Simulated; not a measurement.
MnAu under changes of volume

One of the cells (16.503 Å³/atom); the others are scaled copies at fixed shape and fractional positions:

```
Au Mn
1.0
     3.20776    0.00000    0.00000
     0.00000    3.20776    0.00000
     0.00000    0.00000    3.20776
Au Mn
1 1
Cartesian
  0.0000 0.0000 0.0000
  1.6039 1.6039 1.6039
```

The cell comes from a database or a generator and needn't be the stable form of this composition.

| Quantity | Value |
| --- | --- |
| Program | unnamed code |
| Functional | PBEsol |
| Potentials or basis | all-electron LAPW, scalar-relativistic |
| Cutoff | 271 eV (chosen from the basis error) |
| Basis error allowed | 0.0005 eV/atom |
| k mesh | 8 × 8 × 8 |
| Occupations | fermi-dirac, width 0.05 eV |
| Spin | collinear spin, ferromagnetic start |
| Starting moments | [0.0, 4.0] μB |

| volume (Å³/atom) | energy over the lowest point (meV/atom) | pressure (GPa) | moment (μB per cell) |
| --- | --- | --- | --- |
| 15.513 | 0.00 | 1.0 | 3.90 |
| 15.843 | ? | ? | ? |
| 16.173 | 7.08 | -4.0 | 4.00 |
| 16.503 | 17.63 | -6.0 | 4.06 |
| 16.834 | 31.94 | -7.8 | 4.12 |
| 17.164 | 49.67 | -9.4 | 4.17 |
| 17.494 | 70.51 | -10.9 | 4.21 |

What does the run at 15.843 Å³/atom give?

Energy over the lowest point 0.91 meV/atom; pressure -1.7 GPa; moment 3.95 μB per cell.

Worked out: A Birch-Murnaghan fit of order 3 (a polynomial in V^(-2/3)) to the other rows has its minimum at 15.61 Å³/atom with B0 = V·E''(V) = 124 GPa and B' = 4.9. It gives 1.07 meV/atom at 15.843 Å³/atom, against the run's 0.91, and -dE/dV = -1.8 GPa, against -1.7. A straight line through the other rows of the moment, of slope 0.161 μB per Å³/atom, gives 3.95 μB, against the run's 3.95.

Energies are extrapolated to zero smearing.

Cost: 7 timed runs behind this (PBEsol single point; inputs of 2 atoms) took 20 to 23 s of wall time each (median 21 s), on 2 threads of Arm Neoverse V1. Launch command: `dft run input.yaml --threads 2 --pin off --max-ram 6144MiB --backend cpu --events-out ev --progress --plain --runs-dir out`. The hosts were shared with other jobs. The program was a development build.
